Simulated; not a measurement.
Put ZrSe₃ in Im-3m (No. 229): Zr on 2a; Se on 6b.

These are results of DFT PBE, scalar-relativistic, plane waves, PAW, not measurements. Cutoff 420 eV, Γ-centred mesh, Gaussian smearing, no spin polarisation.

Energies over the elements count from the elements' standard structures at the same level, with no fitted energy shifts.

Task: Which cell and coordinates does it relax to?

Result:

Space group Im-3m (No. 229). a = 5.629 Å, b = 5.629 Å, c = 5.629 Å, α = 90.00°, β = 90.00°, γ = 90.00°
```json
{"atom": "Zr", "site": "2a", "symmetry": "m-3m", "x": "0.0000", "y": "0.0000", "z": "0.0000"}
{"atom": "Se", "site": "6b", "symmetry": "4/mm.m", "x": "0.5000", "y": "0.0000", "z": "0.0000"}
```

Around Zr lie 6 Se at 2.81 Å; Se is surrounded by 2 Zr at 2.81 Å and 4 Se at 2.81 Å.

Task: And its energy and gap?

Result: The energy over the elements is −0.33 eV/atom and the gap on the 12×12×12 mesh of the 4-atom cell is 0 eV (a metal).

The last run used Gaussian smearing of 0.10 eV. The reference form of Se is held partly by dispersion forces, which this level lacks. A structure relaxed within its symmetry needn't be a true minimum. Another cell of ZrSe3 relaxed alike, in P2_1/m (a cell as deposited in COD), lies 0.74 eV/atom lower, so this cell isn't the stable form at this level.

Wall time of the runs, where recorded: PBE single point (2 runs, 4 atoms), 1.8 to 36 s each; PBE cell relaxation (3 runs, 4 to 8 atoms), 10 s to 3.1 min each. They ran on one thread of AMD EPYC 7R43 (Zen 3). Each time covers all that its run computed. The hosts were shared with other jobs. The program was a development build.
